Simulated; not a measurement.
Magnetic states of LiVS$_{2}$

```
CELL_PARAMETERS angstrom
3.38030 0.00000 0.00000
-3.38030 5.85485 0.00000
0.00000 0.00000 6.13810
ATOMIC_POSITIONS crystal
Li 0.00000 0.00000 0.50000
V 0.00000 0.00000 0.00000
S 0.33333 0.33333 0.23500
S 0.66667 0.16667 0.76500
Li 0.00000 0.50000 0.50000
V 0.00000 0.50000 0.00000
S 0.33333 0.83333 0.23500
S 0.66667 0.66667 0.76500
```

Method: PBE with U_eff = 3.1 eV on V d (all-electron-ortho-atomic projectors), PAW datasets, plane waves to 420 eV, 8×4×4 Γ-centred mesh, fermi-dirac occupations of width 0.050 eV. The atoms are fixed and numbered as listed; spin is collinear, without spin-orbit coupling.

Different starts of the self-consistent cycle ended in different solutions. Their moments in μB:

| state | V2 | V6 | other atoms together | size of the net moment a cell |
| --- | --- | --- | --- | --- |
| A | 1.76 | 1.76 | -0.15 | 4.00 |
| B | 0.00 | 0.00 | 0.00 | 0.00 |
| C | 1.71 | -1.71 | 0.00 | 0.00 |

Site moments are taken in small spheres that don't touch (radius about 0.4 of the atom's shortest bond), so those of the magnetic atoms read low, and they needn't add up to the net moment. State B was run without spin polarisation.

Task: Which state has the lowest energy at zero smearing, and how far up are the others?

Result: State C (antiparallel, compensated) is lowest; A (parallel moments) lies 11.3 meV above it, B (without moments) lies 333 meV above it, all counted an atom of the cell.

Task: What do states A and C say about the exchange?

Result: Between A and C the moments keep their size (1.76 against 1.71 μB in the mean), so the difference mostly measures the exchange between the flipped sites: the antiparallel order gains 45 meV for each V atom. The nearest flipped pair stands 3.38 Å apart. Flipped pairs are linked through S; the widest V–S–V angle among the nearer links is 88°, at 3.38 Å between the metal atoms.

Task: How much does the cell gain by forming moments?

Result: 333 meV an atom of the cell, or 1332 meV for each V atom, against state B, which has none. A run without spin would miss this and give wrong energies and forces. That state isn't the paramagnet, which keeps its moments, so this is no ordering energy, and a U raises it further by its penalty on part-filled orbitals.

The cell is that of a Crystallography Open Database entry, unchanged but doubled along one cell vector so that moments can oppose.

Caveats: only orders that fit this cell and collinear spins were tried, so the true order may need a larger cell or canted moments; atoms and cell are not relaxed, and each state would relax in its own way; the U is a value in common use, not computed for this crystal; at this level the entry's cell stands at +7 GPa (positive in compression); one start a pattern, so a lower state of the same pattern may exist; the nearest magnetic atoms form triangles, which frustrates antiparallel coupling, so the true order may be non-collinear or need another cell.
